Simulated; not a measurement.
**Ca3BiN: a single-point run**

Wanted: a converged single-point run for Ca3BiN, and a check of what comes out. The structure is shown as the input types it.

Program: an electronic-structure code. Level of theory: density functional or hybrid calculation with the settings of its input, plane waves (as first typed). These are calculated values, not measurements.

2 further runs of the same task are left out: 2 that didn't finish.

## (1) The system as given

Symmetry: Pm-3m, No. 221, cubic system. The conventional cell has a = 4.886 Å, b = 4.886 Å, c = 4.886 Å, α = 90.00°, β = 90.00°, γ = 90.00°. Around Ca (site symmetry 4/mmm) lie 2 N at 2.44 Å. Bi (site symmetry m-3m) has 12 Ca at 3.45 Å as nearest neighbours. Around N (site symmetry m-3m) lie 6 Ca at 2.44 Å.

Structure file:

```cif
data_structure
_symmetry_space_group_name_H-M 'P 1'
_symmetry_Int_Tables_number 1
_cell_length_a 4.8859
_cell_length_b 4.8859
_cell_length_c 4.8859
_cell_angle_alpha 90.000
_cell_angle_beta 90.000
_cell_angle_gamma 90.000
_cell_volume 116.63
loop_
_atom_site_label
_atom_site_type_symbol
_atom_site_fract_x
_atom_site_fract_y
_atom_site_fract_z
_atom_site_occupancy
Ca1 Ca 0.50000 0.00000 0.50000 1
Ca2 Ca 0.00000 0.50000 0.50000 1
Ca3 Ca 0.50000 0.50000 0.00000 1
Bi1 Bi 0.00000 0.00000 0.00000 1
N1 N 0.50000 0.50000 0.50000 1
```

## (2) Running it

File input.yaml:

```yaml
crystal:
  lattice:
    - [4.8858810192, 0.0, 0.0]
    - [0.0, 4.8858810192, 0.0]
    - [0.0, 0.0, 4.8858810192]
  atoms:
    - { symbol: Ca, position: [0.5, 0.0, 0.5] }
    - { symbol: Ca, position: [0.0, 0.5, 0.5] }
    - { symbol: Ca, position: [0.5, 0.5, 0.0] }
    - { symbol: Bi, position: [0.0, 0.0, 0.0] }
    - { symbol: "N", position: [0.5, 0.5, 0.5] }
kpoints:
  mp_grid: { grid: [4, 4, 4] }
hamiltonian:
  xc: pbesol
scf:
  occupations: { method: fixed }
  n_extra_bands: 5
  mixing: { beta: 0.005 }
  max_iter: 86
output:
  forces: true
  stress: true
  eigenvalues: true
```

Run with:

```bash
$ dft run input.yaml --threads 4 --pin off --max-ram 4608MiB --backend cpu --events-out ev --progress --plain --runs-dir out
```

What happens when this is run?

The program finished normally. Convergence says nothing about whether the input makes sense.

Look at the input: scf.mixing.beta is 0.005. What could go wrong: mixing too weak. Here it converged all the same; such a setting changes the road, not the converged state.

Run again and compare: delete scf.mixing.beta (the default then holds).

Timing: of two timed runs behind this (inputs of 5 atoms), the shorter needed 1.6 s of wall time and the longer 4.1 s, on 4 threads of Arm Neoverse N1. Of these: PBEsol single point, 1.6 s. The hosts were shared with other jobs. The program was a development build.
